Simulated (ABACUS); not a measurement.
Th in ABACUS: tuning mixing type

Crystal: Th.

```
Th
1.0
    -2.03447    2.07498    2.06722
     2.01223   -2.05048    2.02048
     2.07006    2.08608   -2.04272
Th
1
Direct
  0.96032 0.96504 0.98819
```

The cell isn't the ideal one: cell strained at random.

| Property | Result |
| --- | --- |
| Program | ABACUS 3.10.1 |
| Task | tuning run |
| Functional | LDA |
| Potentials or basis | PseudoDojo NC SR 0.4.1 LDA standard, unnamed-code NC actinides |
| Cutoff | 1674 eV |
| Density cutoff | 6694 eV |
| Basis | DZP LCAO (the cutoffs set its grid) |
| k mesh | 7 × 7 × 7 |
| Occupations | methfessel-paxton, width 0.1 eV |
| Spin | no spin polarisation |

These are the settings of the first run; the series varies mixing type, with any setting tied to it.

Hardware: 4 MPI ranks on Intel(R) Xeon(R) Platinum 8375C CPU @ 2.90GHz (Ice Lake) (shared host).

```
mixing type  energy less the last converged row (meV/atom)  SCF cycles  wall time (s)
    broyden                                           0.00           8             23
      pulay                                           0.00           8             23
      plain                                           0.00          12             29
```

Fastest here: broyden (23 s), level within noise with pulay; slowest of those that converged: plain (29 s). These are single runs, one after another on one machine, so differences under about a fifth mean little.

Caveat: the atomic orbitals were generated for these runs and aren't a published set.
